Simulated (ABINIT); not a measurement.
Here is an ABINIT 10.8.3 (patched build) calculation.

Contents of run.abi:

```
# Pseudopotentials
pp_dirpath "./"
pseudos "Ca.upf, C.upf"

# Structure
acell 7.9585381171 7.9585381171 7.9585381171
rprim
    -0.4592922145     0.4592922145     0.7603297465
     0.4592922145    -0.4592922145     0.7603297465
     0.4592922145     0.4592922145    -0.7603297465
ntypat 2
znucl 20 6
natom 3
typat 1 2 2
xred
     0.0000000000     0.0000000000     0.0000000000
     0.4021072800     0.4021072800     0.0000000000
     0.5978927200     0.5978927200     0.0000000000

# Plane-wave basis
ecut 1006.821291 eV

# k points
kptopt 1
ngkpt 8 8 8
nshiftk 1
shiftk 0.0 0.0 0.0

# Exchange and correlation
ixc -116133

# Bands and occupations
nband 13
occopt 3
tsmear 0.05 eV

# SCF cycle
nstep 100
tolvrs 1.0e-10

# Output
iomode 3
prtwf 0
prteig 0
prtebands 0
enunit 1
prtden 1
prtvha 1
prtvclmb 1
prtpot 1
prtelf 1
```

Potentials or basis: PseudoDojo NC SR PBEsol v0.4 stringent.

Launch:

```bash
$ mpirun --bind-to none -np 4 abinit run.abi > log 2>&1
```

(1) Estimate the pressure.

(2) What does it give for the largest force?

(3) What does it give for the band gap on the k mesh?

Answers

(1) -1.4 GPa.

(2) 0.756 eV/Å.

(3) 1.21 eV, indirect (least direct gap 2.26 eV).

Cost: the PBEsol single point behind this (3 atoms in its input) took 20 s (wall time) on 4 MPI ranks of Intel Xeon 6975P-C (Granite Rapids). The host was shared with other jobs, which can slow a run.
